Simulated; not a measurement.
# How much do the gradients of K₃VS₄ depend on the method?

Cell: a Materials Project structure (computed, not necessarily an observed phase), its atoms then relaxed with PBE in this cell.

Space group Pnma (No. 62); a = 9.1511, b = 10.5830, c = 9.2085 Å.

| site | Wyckoff | site symmetry | x | y | z |
| --- | --- | --- | --- | --- | --- |
| K1 | 8d | 1 | 0.0531 | 0.9550 | 0.2077 |
| K2 | 4c | .m. | 0.1381 | 0.2500 | 0.4167 |
| V | 4c | .m. | 0.7833 | 0.7500 | 0.0144 |
| S17 | 8d | 1 | 0.3317 | 0.0819 | 0.0510 |
| S18 | 4c | .m. | 0.1975 | 0.2500 | 0.7520 |
| S22 | 4c | .m. | 0.9997 | 0.2500 | 0.0798 |

One atom of each set is listed.

First run. The numbers come from a DFT calculation (PBE, plane waves and PAW, scalar-relativistic, 420 eV cutoff, Γ-centred 3×3×3 k-points, Fermi–Dirac smearing 0.02 eV).

```
site  V_zz (10²¹ V/m²)     η
  K1              1.23  0.67
  K2              1.58  0.62
   V             -0.66  0.72
 S17              0.83  0.13
 S18              1.67  0.44
 S22              0.80  0.66
```

Second run. The same atoms and settings, except that the functional is LDA.

**Question.** Given the first result, estimate the second.

**Answer.** 

| site | V_zz | η | change of V_zz |
| --- | --- | --- | --- |
| K1 | 1.16 | 0.74 | -0.07 |
| K2 | 1.46 | 0.58 | -0.12 |
| V | -0.65 | 0.75 | +0.01 |
| S17 | 0.36 | 0.12 | -0.47 |
| S18 | 1.13 | 0.69 | -0.54 |
| S22 | -0.39 | 0.70 | – |

The largest change of V_zz along a kept axis is on S18, from 1.67 to 1.13. In per cent, |V_zz| changes by -8 to -6 on K, -1 on V, -57 to -32 on S (all sites that start above 0.5, bar those whose gradient vanishes or changes sign or whose main axis turns by over 40°). Where |V_zz| stays above 0.1 and the axes keep their order, η moves most on S18, from 0.44 to 0.69. On S22 the largest principal value lies along another axis in the second run, so the two V_zz can't be compared directly.

For the second run: The largest force is 0.4 eV/Å, so the atoms aren't at the calculated equilibrium and relaxing them would move these values.

Run times: of two timed runs behind this (inputs of 32 atoms), the shorter took 23 s of wall time and the longer 43 s, on 4 threads of AMD EPYC 9R14 (Zen 4). Launch command: `dft run input.yaml --threads 4 --pin off --max-ram 8192MiB --backend cpu --events-out ev --progress --plain --runs-dir out`. The hosts were shared, and the program was a development build.
